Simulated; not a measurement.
Co: the effect of functional

Co:

```
CELL_PARAMETERS angstrom
2.48837 0.00000 0.00000
-1.24419 2.15499 0.00000
0.00000 0.00000 4.04777
ATOMIC_POSITIONS crystal
Co 0.66667 0.33333 0.75000
Co 0.33333 0.66667 0.25000
```

The cell isn't the ideal one: volume scaled by 1.02.

Alike in all runs:

```yaml
Program: an electronic-structure code
Task: single point
Potentials_or_basis: all-electron LAPW, scalar-relativistic
Basis_error_allowed: 0.001 eV/atom
k_mesh: 12 × 12 × 7
Occupations: fermi-dirac, width 0.05 eV
Spin: collinear spin, ferromagnetic start
Starting_moments: "[2.0, 2.0] μB"
```

| functional | cutoff | pressure (GPa) | moment (μB) |
| --- | --- | --- | --- |
| LDA | 311 eV (chosen from the basis error) | -18.3 | 3.15 |
| PBEsol | 310 eV (chosen from the basis error) | ? | ? |
| r2SCAN | 310 eV (chosen from the basis error) | -4.2 | 3.58 |

Task: What does the run with functional PBEsol give?

Result: Pressure -9.8 GPa; moment 3.24 μB.

Wall time of the runs with 2 atoms in the input: PBEsol single point, 19 s; LDA single point, 19 s; r2SCAN single point, 37 s. They ran on 2 threads of Arm Neoverse V1. The times give a sense of scale, and aren't a controlled comparison. The hosts were shared, so the times are rough. The program was a development build.
